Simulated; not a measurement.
TiB: what changed settings do

The reference input for the program (plane-wave DFT with PAW):

```yaml
crystal:
  lattice:
    - [0.0, 2.101, 2.101]
    - [2.101, 0.0, 2.101]
    - [2.101, 2.101, 0.0]
  atoms:
    - { symbol: Ti, position: [0.75, 0.75, 0.75] }
    - { symbol: B, position: [0.0, 0.0, 0.0] }
basis:
  ecutwfc: 420
kpoints:
  mp_grid: { grid: [10, 10, 10] }
hamiltonian:
  xc: pbe
scf:
  occupations: { method: gaussian, width: 0.1 }
output:
  forces: true
  stress: true
  eigenvalues: true
```

Command:

```bash
dft run input.yaml --threads 1 --pin off --max-ram 1331MiB --backend cpu --events-out ev --progress --plain --runs-dir out
```

The run converges in 6 SCF iterations on 47 irreducible k-points: pressure 120 GPa, no gap.

The inputs are trials, many of them unsound on purpose. Their numbers show the effect of the settings and aren't properties of the material. Each trial's input is given as a difference from the reference's; energies are extrapolated to zero smearing where there is one, and pressure is positive in compression. Charged cells sit in a uniform background, and their pressures hang on that convention.

Trial 1:

```diff
 scf:
-  occupations: { method: gaussian, width: 0.1 }
+  occupations: { method: fermi_dirac, width: -0.1 }
+  max_iter: 51
```

The program refuses the input:

```text
Error: invalid value for `scf.occupations.width`: must be finite and ≥ 0; got -0.1 eV
```

Trial 2:

```diff
 basis:
+  ecutrho_ratio: 12
 scf:
-  occupations: { method: gaussian, width: 0.1 }
+  occupations: { method: cold, width: "0.01 Ry" }
 output:
-  stress: true
+  stress: false
+accuracy: medium
```

The run converges in 5 SCF iterations on 47 irreducible k-points: energy 0.68 meV per atom above the reference, no gap.

Trial 3:

```diff
 hamiltonian:
-  xc: pbe
+  xc: blyp
 scf:
+  mixing: { preconditioner: local_kerker }
+  initial_density: { chi_scale: 0, normalization: atom }
+  max_iter: 84
```

The run converges in 7 SCF iterations on 47 irreducible k-points: pressure 127 GPa, no gap.

Trial 4:

```diff
 basis:
-  ecutwfc: 420
+  ecutwfc: "33 Ry"
+  precision: f64
 kpoints:
-  mp_grid: { grid: [10, 10, 10] }
+  mp_grid: { grid: [2, 2, 2], shift: [0.5, 0.5, 0.5] }
```

The run converges in 6 SCF iterations on 2 irreducible k-points: energy 141 meV per atom above the reference, pressure 125 GPa, largest force 0.775 eV/Å, no gap. It warns that the mesh lowers the symmetry.

Trial 5:

```diff
+total_charge: 2
 scf:
+  max_iter: 30
+  convergence: { dr2_threshold: "1e-4 eV" }
```

The run converges in 8 SCF iterations on 47 irreducible k-points: pressure 321 GPa (with the neutralising background of the charged cell), no gap. It warns that the SCF threshold is loose for the forces; that the SCF threshold is loose for the stress.

Trial 6 (origin moved):

```diff
 crystal:
   atoms:
-    - { symbol: Ti, position: [0.75, 0.75, 0.75] }
-    - { symbol: B, position: [0.0, 0.0, 0.0] }
+    - { symbol: Ti, position: [1.039, 1.312, 1.253], spin: 0.5 }
+    - { symbol: B, position: [0.289, 0.562, 0.503] }
 basis:
-  ecutwfc: 420
+  ecutwfc: "10 Ha"
 kpoints:
-  mp_grid: { grid: [10, 10, 10] }
+  mp_grid: { grid: [4, 4, 4] }
 hamiltonian:
+  hubbard: { sites: [{ species: Ti, l: d, u: 3.0, j: 0.57 }] }
 scf:
-  occupations: { method: gaussian, width: 0.1 }
+  occupations: { method: fermi_dirac, width: "300 K" }
+  lower_state_search: "off"
+  mixing: { ndim: 2, preconditioner: kerker }
+  max_iter: 76
 output:
+  populations: true
+  dos: { projected: true }
+magnetization:
+  spin_polarized: true
```

The run converges in 24 SCF iterations on 8 irreducible k-points: pressure 125 GPa, no gap, cell moment 0.31 μB. It warns that the cutoff lies under the recommended one, 420 eV for these potentials; that the count of filled bands differs between k-points. Under a U the state reached may not be the lowest.

Wall-clock times with 2 atoms in the input, where recorded: PBE single point (4 runs), 0.97 to 3.9 s each; BLYP single point, 2.9 s; PBE+U single point, 4.2 s. They ran on one thread (processor not recorded). The times give a sense of scale, and aren't a controlled comparison. The program was a development build.
